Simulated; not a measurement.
# ZnSeO3: do the settings matter for the field gradients?

This input was run with an electronic-structure code:

```yaml
crystal:
  lattice:
    - [6.004009, 0.0, 0.0]
    - [0.0, 7.810489, 0.0]
    - [0.0, 0.0, 5.135797]
  atoms:
    - { symbol: Zn, position: [0.0, 0.5, 0.5] }
    - { symbol: Zn, position: [0.5, 0.5, 0.0] }
    - { symbol: Zn, position: [0.5, 0.0, 0.0] }
    - { symbol: Zn, position: [0.0, 0.0, 0.5] }
    - { symbol: Se, position: [0.971643, 0.75, 0.015334] }
    - { symbol: Se, position: [0.528357, 0.25, 0.515334] }
    - { symbol: Se, position: [0.471643, 0.75, 0.484666] }
    - { symbol: Se, position: [0.028357, 0.25, 0.984666] }
    - { symbol: O, position: [0.188863, 0.421887, 0.866359] }
    - { symbol: O, position: [0.311137, 0.578113, 0.366359] }
    - { symbol: O, position: [0.688863, 0.078113, 0.633641] }
    - { symbol: O, position: [0.811137, 0.921887, 0.133641] }
    - { symbol: O, position: [0.811137, 0.578113, 0.133641] }
    - { symbol: O, position: [0.688863, 0.421887, 0.633641] }
    - { symbol: O, position: [0.311137, 0.921887, 0.366359] }
    - { symbol: O, position: [0.188863, 0.078113, 0.866359] }
    - { symbol: O, position: [0.078262, 0.25, 0.319918] }
    - { symbol: O, position: [0.421738, 0.75, 0.819918] }
    - { symbol: O, position: [0.578262, 0.25, 0.180082] }
    - { symbol: O, position: [0.921738, 0.75, 0.680082] }
kpoints:
  mp_grid: { grid: [4, 3, 4], shift: [0.5, 0.5, 0.5] }
scf:
  occupations: { method: fermi_dirac, width: 0.02 }
  algorithm: density_mixing
hamiltonian:
  xc: pbe
  pseudopotentials: { kind: paw }
output:
  forces: true
  stress: true
  populations: true
  efg:
    quadrupole_moments_barn: { Zn: 0.122, O: -0.02558 }
    contact_densities: true
  write_density: true
  write_potential: true
  elf: true
  volumetric_format: npy
total_charge: 1
```

```sh
dft run input.yaml --threads 1 --pin off --max-ram 2560MiB --backend cpu --events-out ev --progress --plain --runs-dir out
```

It converged. Of its output the block on the nuclei alone is shown, without the SCF iterations, energies, forces and stress (one atom of each set):

```
--- PAW observables at the nuclei: V_zz in 10²¹ V/m², potentials from the cell's mean, atoms counted from 1 ---
  atom   1  Zn V_zz =    -3.559870   η = 0.5647   by run symmetry: allowed   C_q = -10.5014 MHz
            electrostatic potential = -3943.955224 V   contact ρ = 166580.730979 e/Å³
  atom   5  Se V_zz =   -28.838042   η = 0.1087   by run symmetry: allowed
            electrostatic potential = -4707.482700 V   contact ρ = 262912.568304 e/Å³
  atom   9  O  V_zz =   +13.275667   η = 0.6529   by run symmetry: allowed   C_q = -8.2113 MHz
            electrostatic potential = -623.180496 V   contact ρ = 2159.858335 e/Å³
  atom  17  O  V_zz =   +12.848312   η = 0.5508   by run symmetry: allowed   C_q = -7.9470 MHz
            electrostatic potential = -623.073631 V   contact ρ = 2160.095576 e/Å³
```

Q: Can these gradients be trusted, and how do they compare with a run on standard settings?

A: Only as results of these settings. Against the standard input the change is `total_charge`: not typed → 1; `kpoints.mp_grid.shift`: not typed → [0.5, 0.5, 0.5]; `scf.algorithm`: not typed → density_mixing. A site carries the number of its first atom; V_zz in 10²¹ V/m².

```tsv
site	V_zz standard	η standard	V_zz here	η here
Zn	-4.13	0.57	-3.56	0.56
Se	-32.8	0.11	-28.8	0.11
O9	12.50	0.71	13.28	0.65
O17	13.16	0.68	12.85	0.55
```

The largest change of V_zz is on Se, from -32.8 to -28.8. In per cent, |V_zz| changes by -14 on Zn, -12 on Se, -2 to +6 on O (all sites that start above 2). The changed cell holds a charge of +1 on a uniform background, so it isn't the neutral crystal. It has an odd number of electrons and no spin polarisation, so the extra carrier is shared by both spins and spread out, where a real one carries spin and can localise. At these positions the changed run has forces up to 0.7 eV/Å, so its atoms aren't at their own equilibrium. The gap no longer holds the Fermi energy in the changed run, so its gradients also hang on the k-mesh and the smearing. SCF iterations: 7 and 10.

Time and hardware: of two timed runs behind this (inputs of 20 atoms), the shorter took 33 s of wall time and the longer 54 s, on one thread of Arm Neoverse V1. The hosts were shared, so the times are rough. The program was a development build.
